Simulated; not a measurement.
Runs of the program on Sb. The structure is trigonal, space group R-3m (No. 166). The conventional cell has a = 4.308 Å, b = 4.308 Å, c = 11.274 Å, α = 90.00°, β = 90.00°, γ = 120.00°. Sb (site symmetry 3m) has 3 Sb at 2.91 Å as nearest neighbours.

```tsv
task	level	potentials or basis	cell	k mesh	cutoff (eV)	share of exact exchange	screening of exact exchange	basis error allowed	mesh quality	gap on the mesh (eV)	pressure (GPa)	relaxed volume (Å³/atom)	largest force (eV/Å)
single point	HSE(alpha, omega)	all-electron PAW datasets made for the crystal	as given	4 × 4 × 4	270	0.2	0.2 1/A	-	coarse	0.29	1.1	-	(b)
single point	HSE(alpha, omega)	all-electron PAW datasets made for the crystal	as given	4 × 4 × 4	270	0.3	0.2 1/A	-	coarse	0.31	(c)	-	0.39
relaxation of cell and atoms	RPBE+D3(BJ)	all-electron LAPW, scalar-relativistic	relaxed	8 × 8 × 8	-	-	-	0.001 eV/atom	not flagged	-	0.0	(a)	-
elastic constants	PBEsol	all-electron LAPW, scalar-relativistic	as given	6 × 6 × 6	249	-	-	0.001 eV/atom	coarse	none	0.0	-	-
relaxation of cell and atoms	PBEsol	all-electron LAPW, scalar-relativistic	relaxed	8 × 8 × 8	-	-	-	0.001 eV/atom	not flagged	-	0.0	29.87	-
single point	HSE(alpha, omega)	all-electron PAW datasets made for the crystal	as given	4 × 4 × 4	270	0.4	0.2 1/A	-	coarse	0.33	-0.4	-	0.51
phonons	PBEsol	all-electron LAPW, scalar-relativistic	as given	6 × 6 × 6	249	-	-	0.001 eV/atom	coarse	none	-	-	0.02
single point	HSE(alpha, omega)	all-electron PAW datasets made for the crystal	as given	4 × 4 × 4	270	0.25	0.2 1/A	-	coarse	0.30	0.8	-	0.33
```

Alike in all rows: no spin polarisation; smearing fermi-dirac 0.05 eV.

Problem. Fill in the values left out.

Solution. (a) 23.11; (b) 0.27; (c) 0.4.

Caveats: some runs use coarse meshes; the program warned that the printed levels may be off, so bands, gaps and densities of states are rough (some runs); spin-orbit coupling is left out, which moves the levels of the heavy elements (some runs); the k mesh is thin for a metal, which can move the energy by tens of meV per atom (some runs); the volume moved by over 15 % (some runs); the volume moved by -23 % from the deposited cell, more than functionals usually miss (some runs); elastic constants of metals need much finer meshes, so these are rough (some runs).

A k mesh can miss the band edges, and the runs leave out spin-orbit coupling on Sb.

A gap of «none» marks a metal or a gap under the smearing width.

The runs don't all hold the same shells in valence.

Runs at the PBE level aren't shown here.

Wall times: PBEsol cell relaxation (2 atoms), 54 s; PBEsol phonon run, 64 s; RPBE+D3(BJ) cell relaxation (2 atoms), 99 s; HSE(alpha single point (4 runs, 2 atoms), 2.3 to 2.5 min each; PBEsol elastic-constant run (2 atoms), 3.8 min. They ran on one thread of various Arm Neoverse and Intel Xeon processors. Launch command: `dft run input.yaml --threads 1 --pin off --max-ram 3072MiB --backend cpu --events-out ev --progress --plain --runs-dir out`. The times give a sense of scale, and aren't a controlled comparison. The hosts were shared, so the times are rough. The program was a development build.
